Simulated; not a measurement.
# TaS2 (P-3m1): further runs

Runs on TaS2. Level: PBE. Tasks: single point, equation of state.

All numbers are computed with an electronic-structure code; they aren't measurements. Logs are shortened: lines on timing, memory, paths and dates and some standing lists are left out, and cuts for length are marked.

## 1. The structure

It takes space group P-3m1 (No. 164, trigonal). The conventional cell has a = 3.350 Å, b = 3.350 Å, c = 5.860 Å, α = 90.00°, β = 90.00°, γ = 120.00°. Ta (site symmetry -3m) has 6 S at 2.43 Å as nearest neighbours. Around S (site symmetry 3m) lie 3 Ta at 2.43 Å.

## 2. Single point, PBE, 17.85 Å³/atom (volume scaled by 0.94)

Contents of input.yaml:

```yaml
crystal:
  lattice:
    - [3.2816134642, 0.0, 0.0]
    - [-1.6408067321, 2.8419606254, 0.0]
    - [0.0, 0.0, 5.7403745971]
  atoms:
    - { symbol: Ta, position: [0.0, 0.0, 0.0] }
    - { symbol: S, position: [0.6666666667, 0.3333333333, 0.75] }
    - { symbol: S, position: [0.3333333333, 0.6666666667, 0.25] }
hamiltonian:
  xc: pbe
  pseudopotentials: { kind: paw }
kpoints:
  mp_grid: { grid: [9, 9, 5] }
scf:
  occupations: { method: fermi_dirac, width: 0.05 }
output:
  forces: true
  stress: true
  eigenvalues: true
  write_density: true
  write_potential: true
  elf: true
  volumetric_format: npy
```

Potentials or basis: built-in PAW.

Launch:

```console
> dft run input.yaml --threads 2 --pin off --max-ram 5632MiB --backend cpu --events-out ev --progress --plain --runs-dir out
```

The log of the run:

```text
Warning: RAYON_NUM_THREADS=2 ignored (pool sized by the plan → 2); use --threads N
Engine: dft, x86_64-unknown-linux-gnu
Pseudopotentials: kind: paw
Pseudopotential: Ta, paw, valence charge 13, recommended cutoff 420 eV (normal), Ta.paw
Pseudopotential: S, paw, valence charge 6, recommended cutoff 420 eV (normal), S.paw
Functional definition: PBE
  parameter kappa = 0.804
  parameter beta = 0.06672455060314922
  exchange = pbe_x(kappa = kappa, mu = beta*pi^2/3)
  correlation = pbe_c(beta = beta)
Crystal: 3 atoms, lattice volume = 53.536 Å³
Basis set: ecut = 420 eV, 1051 PW (Γ), exchange–correlation on 48×48×80 points (8 copies of the dense FFT grid, shifted against one another)
Bands: 17, of which v1, the nominal top of the filled ones, is band 13 counted from 1 (12 counted from 0)
Symmetry: 12 space group operations
Space group: P-3m1 (ITA 164), of the structure as read, at distance tolerance 3.8e-5 Å
k-points: 50 of 405
Non-local potential: Ta, projectors of the file, l = 0: 3, l = 1: 2, l = 2: 2, l = 3: 1
Non-local potential: S, projectors of the file, l = 0: 2, l = 1: 2, l = 2: 2
PAW form: soft (Blöchl's): semilocal exchange-correlation on the pseudo side does not see the compensation charge
PAW one-centre angular grid: Ta, 590 points (default); XC on 64 Gauss nodes
PAW one-centre angular grid: S, 110 points (default); XC on 64 Gauss nodes
Initial density: superposition of atomic densities (neutral atoms: chi_scale 0, normalization atom), corrected by the library's trained network
Initial wavefunctions: pseudopotential atomic-orbital guess
Functional: x = pbe(κ = 0.804, μ = 0.2195149727645171), c = pbe(β = 0.06672455060314922)
SCF iter   1: F=—  HF=-11739.056241 eV  |F-HF|=—  |Δ(HF+E_count)|=         —  Δρ=2.64e-3  dr2=5.97e-3  ethr=1.77e-3  ⟨swp⟩=6.0  Hψ=4921  notcnv=0
preconditioner: auto → Kerker (q_TF=auto, 2.403 Å⁻¹)  [metal: Δε(μ)=0.007 eV  Ē_g=9.368 eV  σ=0.050 eV  W_gap=0.04  n_scr=10 (ndim 8)  ℏωp=20.9 eV  f_vac=0.009  D(μ)=1.80/eV (n_scr^D=22)]
SCF iter   2: F=—  HF=-11739.053126 eV  |F-HF|=—  |Δ(HF+E_count)|=   3.12e-3  Δρ=1.35e-3  dr2=1.58e-3  ethr=2.39e-5  ⟨swp⟩=2.3  Hψ=1484  notcnv=0
SCF iter   3: F=—  HF=-11739.053319 eV  |F-HF|=—  |Δ(HF+E_count)|=   1.93e-4  Δρ=2.69e-4  dr2=1.78e-4  ethr=6.30e-6  ⟨swp⟩=2.0  Hψ=1172  notcnv=0
SCF iter   4: F=—  HF=-11739.053310 eV  |F-HF|=—  |Δ(HF+E_count)|=   8.90e-6  Δρ=1.21e-4  dr2=3.25e-5  ethr=7.10e-7  ⟨swp⟩=2.0  Hψ=1178  notcnv=0
SCF iter   5: F=—  HF=-11739.053375 eV  |F-HF|=—  |Δ(HF+E_count)|=   6.48e-5  Δρ=5.31e-5  dr2=2.76e-6  ethr=1.30e-7  ⟨swp⟩=2.0  Hψ=1173  notcnv=0
SCF iter   6: F=—  HF=-11739.053376 eV  |F-HF|=—  |Δ(HF+E_count)|=   1.30e-6  Δρ=1.26e-5  dr2=1.48e-7  ethr=1.10e-8  ⟨swp⟩=2.1  Hψ=1181  notcnv=0
SCF iter   7: F=-11739.053376 eV  HF=-11739.053376 eV  |F-HF|=2.21e-9  |Δ(HF+E_count)|=   1.41e-7  Δρ=2.71e-6  dr2=4.69e-9  ethr=4.00e-10  ⟨swp⟩=10.0  Hψ=6099  notcnv=0
SCF 1 converged in 7 iterations: F = -11739.053376 eV  dr2 = 4.69e-9
SCF converged after 7 iterations
Free energy (F): -11739.053376 eV
Harris-Foulkes:  -11739.053376 eV  (|F-HF|=2.21e-9)
Internal energy: -11739.039270 eV  (E = F + TS)
E sigma→0 (E₀):  -11739.046323 eV
Entropy (-TS):   -0.014106 eV (-4.702 meV/atom)
Fermi energy:    11.650921 eV
--- Per-component energies (eV) ---
  E_band       = -163.536166
  E_kinetic    = 589.436400
  E_local      = -1380.048618  (includes V_loc(G=0)·N_el)
  E_nonlocal   = 72.620129
  E_hartree    = 531.261555
  E_xc         = -416.456520
  E_vxc        = -383.922289  (∫ρ·V_xc dr)
  E_paw        = -9598.254104  (= ΣΔE_a)
  E_vpaw       = -124.146613  (= ΣTr[D̂ρ^β])
  E_aug_tail   = 0.000157  (compensation charges beyond the density's cutoff)
  E_ewald      = -1537.598270
  E_smearing   = -0.014106  (= −TS)
  E_closure    = -0.000000  (closes the sum)
  Σ components = -11739.053376   (vs F -11739.053376, Δ=0.00e0)
--- Forces (eV/Å), atoms counted from 1 ---
  atom   1  Ta     0.00000000     0.00000000     0.00000000
  atom   2  S      0.00000000     0.00000000    -2.40529277
  atom   3  S      0.00000000    -0.00000000     2.40529277
  max |Σ_I F_I| component: 2.31e-18 eV/Å
--- Stress (GPa, compression-positive) ---
       18.600814      -0.000000       0.000000
        0.000000      18.600814      -0.000000
        0.000000      -0.000000      23.590216
  P = ⅓ Tr σ = 20.2639 GPa (202.639 kbar)
--- Band table (eV; the first three rows and the last of 50) ---
  k-point 0: bands = ["-56.8610", "-23.4539", "-23.3703", "-23.3703", "-3.9066", "-1.5564", "4.2884", "7.1449", "7.1449", "10.3124", "10.9254", "10.9254", "11.6513", "11.6513", "11.8982", "16.0108", "16.0108"]
  k-point 1: bands = ["-56.8610", "-23.4541", "-23.3703", "-23.3703", "-3.8201", "-1.7472", "4.6680", "7.1550", "7.1550", "9.3937", "10.8711", "10.8711", "11.6396", "11.6396", "12.5064", "16.1719", "16.1719"]
  k-point 2: bands = ["-56.8610", "-23.4542", "-23.3703", "-23.3703", "-3.6472", "-2.0738", "5.4723", "7.1717", "7.1717", "8.1461", "10.7869", "10.7869", "11.6200", "11.6200", "13.0240", "16.4520", "16.4520"]
  k-point 49: bands = ["-56.8402", "-23.6422", "-23.6422", "-23.3633", "-1.4975", "-1.4975", "5.7618", "5.7618", "5.9135", "7.7910", "7.9553", "7.9553", "12.9756", "13.2506", "13.2506", "16.9692", "16.9692"]
```

Run time: 5.2 s. Hardware: 2 threads of AMD EPYC, shared host; peak memory 0.39 GiB.

Results:

```yaml
Free_energy: -11739.0534 eV
Pressure: 20.3 GPa
Largest_force: 2.405 eV/Å
Band_gap_on_the_k_mesh: none (metal or under the smearing width)
```

Caveat: this functional lacks dispersion, which binds the layers, so the pressure and a relaxed spacing across them are unreliable; forces of over 1 eV/Å show positions far from the minimum, so gaps and moduli don't describe the material at rest.

## 3. Single point, PBE, 18.23 Å³/atom (volume scaled by 0.96)

input.yaml: that of step 2 with these lines changed.

```diff
@@ -2,5 +2,5 @@
   lattice:
-    - [3.2816134642, 0.0, 0.0]
-    - [-1.6408067321, 2.8419606254, 0.0]
-    - [0.0, 0.0, 5.7403745971]
+    - [3.3047241796, 0.0, 0.0]
+    - [-1.6523620898, 2.8619750921, 0.0]
+    - [0.0, 0.0, 5.7808011022]
   atoms:
```

Potentials or basis: built-in PAW.

Launch:

```console
> dft run input.yaml --threads 2 --pin off --max-ram 5632MiB --backend cpu --events-out ev --progress --plain --runs-dir out
```

Run time: 4.7 s. Hardware: 2 threads of AMD EPYC, shared host; peak memory 0.39 GiB.

It converged, with:

* Free energy: -11739.1827 eV
* Pressure: 16.2 GPa
* Largest force: 1.986 eV/Å
* Band gap on the k mesh: none (metal or under the smearing width)

Caveat: this functional lacks dispersion, which binds the layers, so the pressure and a relaxed spacing across them are unreliable; forces of over 1 eV/Å show positions far from the minimum, so gaps and moduli don't describe the material at rest.

## 4. Single point, PBE, 18.60 Å³/atom (volume scaled by 0.98)

input.yaml: that of step 3 with these lines changed.

```diff
@@ -2,5 +2,5 @@
   lattice:
-    - [3.3047241796, 0.0, 0.0]
-    - [-1.6523620898, 2.8619750921, 0.0]
-    - [0.0, 0.0, 5.7808011022]
+    - [3.3275161011, 0.0, 0.0]
+    - [-1.6637580505, 2.8817134751, 0.0]
+    - [0.0, 0.0, 5.8206699559]
   atoms:
```

Launch:

```console
> dft run input.yaml --threads 2 --pin off --max-ram 5632MiB --backend cpu --events-out ev --progress --plain --runs-dir out
```

It took 5.3 s on 2 threads of AMD EPYC, shared host; peak memory 0.39 GiB.

It converged, with:

```yaml
Free_energy: -11739.2845 eV
Pressure: 12.5 GPa
Largest_force: 1.596 eV/Å
Band_gap_on_the_k_mesh: none (metal or under the smearing width)
```

Caveat: this functional lacks dispersion, which binds the layers, so the pressure and a relaxed spacing across them are unreliable; forces of over 1 eV/Å show positions far from the minimum, so gaps and moduli don't describe the material at rest.

## 5. Single point, PBE, 18.98 Å³/atom

input.yaml: that of step 4 with these lines changed.

```diff
@@ -2,5 +2,5 @@
   lattice:
-    - [3.3275161011, 0.0, 0.0]
-    - [-1.6637580505, 2.8817134751, 0.0]
-    - [0.0, 0.0, 5.8206699559]
+    - [3.35, 0.0, 0.0]
+    - [-1.675, 2.9011851027, 0.0]
+    - [0.0, 0.0, 5.86]
   atoms:
@@ -20,5 +20 @@
   eigenvalues: true
-  write_density: true
-  write_potential: true
-  elf: true
-  volumetric_format: npy
```

Launch:

```console
> dft run input.yaml --threads 2 --pin off --max-ram 5632MiB --backend cpu --events-out ev --progress --plain --runs-dir out
```

It took 3.7 s on 2 threads of AMD EPYC, shared host; peak memory 0.39 GiB.

The run converged. Its results:

* Free energy: -11739.3613 eV
* Pressure: 9.2 GPa
* Largest force: 1.232 eV/Å
* Band gap on the k mesh: none (metal or under the smearing width)

Caveat: this functional lacks dispersion, which binds the layers, so the pressure and a relaxed spacing across them are unreliable; forces of over 1 eV/Å show positions far from the minimum, so gaps and moduli don't describe the material at rest.

## 6. Single point, PBE, 19.36 Å³/atom (volume scaled by 1.02)

input.yaml: that of step 5 with these lines changed.

```diff
@@ -2,5 +2,5 @@
   lattice:
-    - [3.35, 0.0, 0.0]
-    - [-1.675, 2.9011851027, 0.0]
-    - [0.0, 0.0, 5.86]
+    - [3.372186077, 0.0, 0.0]
+    - [-1.6860930385, 2.920398809, 0.0]
+    - [0.0, 0.0, 5.898809078]
   atoms:
```

Potentials or basis: built-in PAW.

Launch:

```console
> dft run input.yaml --threads 2 --pin off --max-ram 5632MiB --backend cpu --events-out ev --progress --plain --runs-dir out
```

It took 3.9 s on 2 threads of AMD EPYC, shared host; peak memory 0.38 GiB.

The run converged. Its results:

```yaml
Free_energy: -11739.4154 eV
Pressure: 6.1 GPa
Largest_force: 0.893 eV/Å
Band_gap_on_the_k_mesh: none (metal or under the smearing width)
```

Caveat: this functional lacks dispersion, which binds the layers, so the pressure and a relaxed spacing across them are unreliable.

## 7. Single point, PBE, 19.74 Å³/atom (volume scaled by 1.04)

input.yaml: that of step 6 with these lines changed.

```diff
@@ -2,5 +2,5 @@
   lattice:
-    - [3.372186077, 0.0, 0.0]
-    - [-1.6860930385, 2.920398809, 0.0]
-    - [0.0, 0.0, 5.898809078]
+    - [3.3940840028, 0.0, 0.0]
+    - [-1.6970420014, 2.939362969, 0.0]
+    - [0.0, 0.0, 5.9371141064]
   atoms:
```

Launch:

```console
> dft run input.yaml --threads 2 --pin off --max-ram 5632MiB --backend cpu --events-out ev --progress --plain --runs-dir out
```

Wall time 3.6 s (2 threads of AMD EPYC, shared host); peak memory 0.39 GiB.

The run converged. Its results:

```yaml
Free_energy: -11739.4489 eV
Pressure: 3.4 GPa
Largest_force: 0.577 eV/Å
Band_gap_on_the_k_mesh: none (metal or under the smearing width)
```

Caveat: this functional lacks dispersion, which binds the layers, so the pressure and a relaxed spacing across them are unreliable.

## 8. Single point, PBE, 20.12 Å³/atom (volume scaled by 1.06)

input.yaml: that of step 7 with these lines changed.

```diff
@@ -2,5 +2,5 @@
   lattice:
-    - [3.3940840028, 0.0, 0.0]
-    - [-1.6970420014, 2.939362969, 0.0]
-    - [0.0, 0.0, 5.9371141064]
+    - [3.4157029551, 0.0, 0.0]
+    - [-1.7078514776, 2.9580855309, 0.0]
+    - [0.0, 0.0, 5.9749311394]
   atoms:
```

Launch:

```console
> dft run input.yaml --threads 2 --pin off --max-ram 5632MiB --backend cpu --events-out ev --progress --plain --runs-dir out
```

Wall time 4.1 s (2 threads of AMD EPYC, shared host); peak memory 0.38 GiB.

The run converged. Its results:

| Quantity | Value |
| --- | --- |
| Free energy | -11739.4638 eV |
| Pressure | 0.9 GPa |
| Largest force | 0.282 eV/Å |
| Band gap on the k mesh | none (metal or under the smearing width) |

Caveat: this functional lacks dispersion, which binds the layers, so the pressure and a relaxed spacing across them are unreliable.

## 9. Equation of state, PBE

Potentials or basis: built-in PAW.

No new run: the results of the series are fitted here.

Results:

| Quantity | Value |
| --- | --- |
| Equilibrium volume | 20.26 Å³/atom (rough: see the caveat) |
| Bulk modulus at fixed shape and positions | 123 GPa (rough) |

Energy against volume, from the lowest point:
| volume (Å³/atom) | energy (meV/atom) |
| --- | --- |
| 17.845 | 136.82 |
| 18.225 | 93.70 |
| 18.605 | 59.78 |
| 18.984 | 34.19 |
| 19.364 | 16.16 |
| 19.744 | 4.97 |
| 20.123 | 0.00 |

Caveat: the minimum lies near or beyond the end of the volumes run; the cell was scaled at fixed shape and fractional positions, which overstates the stiffness of a crystal with free parameters, most of all of layers and chains; this functional lacks dispersion, which binds the layers, so the pressure and a relaxed spacing across them are unreliable.
